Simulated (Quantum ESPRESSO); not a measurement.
**CuO (Tenorite) under changes of volume**

One of the cells (10.135 Å³/atom); the others are scaled copies at fixed shape and fractional positions:

```xyz
4
Lattice="2.3418 -1.7113 0.0000 2.3418 1.7113 0.0000 -0.8500 0.0000 5.0579" Properties=species:S:1:pos:R:3 pbc="T T T"
Cu    0.7459   -0.8557    2.5289
Cu    1.1709    0.8557    0.0000
O     1.7043    0.2793    3.7934
O     2.1293   -0.2793    1.2645
```

| Property | Result |
| --- | --- |
| Program | Quantum ESPRESSO 7.5 |
| Functional | PBEsol |
| Potentials or basis | GBRV 1.5 PBEsol |
| Cutoff | 762 eV |
| Density cutoff | 6095 eV |
| k mesh | 10 × 10 × 5 |
| Occupations | fermi-dirac, width 0.05 eV |
| Spin | no spin polarisation |

```tsv
volume (Å³/atom)	energy over the lowest point (meV/atom)	pressure (GPa)
9.527	?	?
9.730	5.39	5.8
9.932	0.16	1.6
10.135	0.00	-2.2
10.338	4.35	-5.5
10.540	12.72	-8.6
10.743	24.66	-11.2
```

Task: What does the run at 9.527 Å³/atom give?

Result: Energy over the lowest point 16.27 meV/atom; pressure 10.6 GPa.

Worked out: A Birch-Murnaghan fit of order 3 (a polynomial in V^(-2/3)) to the other rows has its minimum at 10.04 Å³/atom with B0 = V·E''(V) = 187 GPa and B' = 4.9 at fixed shape and positions, which overstates the stiffness. It gives 16.38 meV/atom at 9.527 Å³/atom, against the run's 16.27, and -dE/dV = 11.1 GPa, against 10.6.

Energies are extrapolated to zero smearing.

Caveats: the run has no spin polarisation.

Run times: 7 timed runs behind this (PBEsol single point; inputs of 4 atoms) took 88 s to 2.5 min of wall time each (median 1.9 min), on 2 MPI ranks of Intel Xeon Platinum 8259CL (Skylake/Cascade Lake). Launch command: `OMP_NUM_THREADS=1 mpirun -n 2 pw.x -nk 2 -in pw.in > pw.out`. The hosts were shared with other jobs, which can slow a run.
